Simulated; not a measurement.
# InTe: the cost of one run

Program: an electronic-structure code. Level of theory: DFT PBE, scalar-relativistic, plane waves, PAW. These are calculated values, not measurements.

2 further runs of the same task are left out: 2 set aside as unsound or not needed.

## Step 1: Starting point

It takes space group Fm-3m (No. 225, cubic). Conventional cell: a = 6.287 Å, b = 6.287 Å, c = 6.287 Å, α = 90.00°, β = 90.00°, γ = 90.00°. Around In (site symmetry m-3m) lie 6 Te at 3.14 Å. Te (site symmetry m-3m) has 6 In at 3.14 Å as nearest neighbours.

Coordinates:

```cif
data_structure
_symmetry_space_group_name_H-M 'Fm-3m'
_symmetry_Int_Tables_number 225
_cell_length_a 6.2868
_cell_length_b 6.2868
_cell_length_c 6.2868
_cell_angle_alpha 90.000
_cell_angle_beta 90.000
_cell_angle_gamma 90.000
_cell_volume 248.47
loop_
_atom_site_label
_atom_site_type_symbol
_atom_site_symmetry_multiplicity
_atom_site_Wyckoff_symbol
_atom_site_fract_x
_atom_site_fract_y
_atom_site_fract_z
_atom_site_occupancy
In1 In 4 a 0.00000 0.00000 0.00000 1
Te1 Te 4 b 0.50000 0.00000 0.00000 1
```

It is the result of an earlier relaxation at this level (volume 31.06 Å³/atom; gap on the mesh: none (metal)).

## Step 2: Electronic structure at the relaxed geometry

input.yaml

```yaml
crystal:
  lattice:
    - [0.0, 3.1433782206, 3.1433782206]
    - [3.1433782206, 0.0, 3.1433782206]
    - [3.1433782206, 3.1433782206, 0.0]
  atoms:
    - { symbol: In, position: [0.0, 0.0, 0.0] }
    - { symbol: Te, position: [0.5, 0.5, 0.5] }
basis:
  ecutwfc: 420
kpoints:
  mp_grid: { grid: [12, 12, 12] }
  band_path:
    path:
      - [[0.0, 0.0, 0.0], [0.5, 0.0, 0.5], [0.625, 0.25, 0.625]]
      - [[0.375, 0.375, 0.75], [0.0, 0.0, 0.0], [0.5, 0.5, 0.5], [0.5, 0.25, 0.75], [0.5, 0.0, 0.5]]
    npoints: 14
hamiltonian:
  xc: pbe
scf:
  occupations: { method: gaussian, width: 0.1 }
  n_extra_bands: 6
output:
  forces: true
  stress: true
  eigenvalues: true
  populations: true
  dos: { projected: true, de: 0.02, nscf_kmesh: { grid: [18, 18, 18] } }
  bader: true
  write_density: true
  write_potential: true
  elf: true
  volumetric_format: npy
```

The run is started by

```sh
dft run input.yaml --threads 1 --pin off --max-ram 2560MiB --backend cpu --events-out ev --progress --plain --runs-dir out
```

Q: Estimate wall time and peak memory on 1 thread of Arm Neoverse V1, shared host.

About 28 s, with a peak of 0.41 GiB.
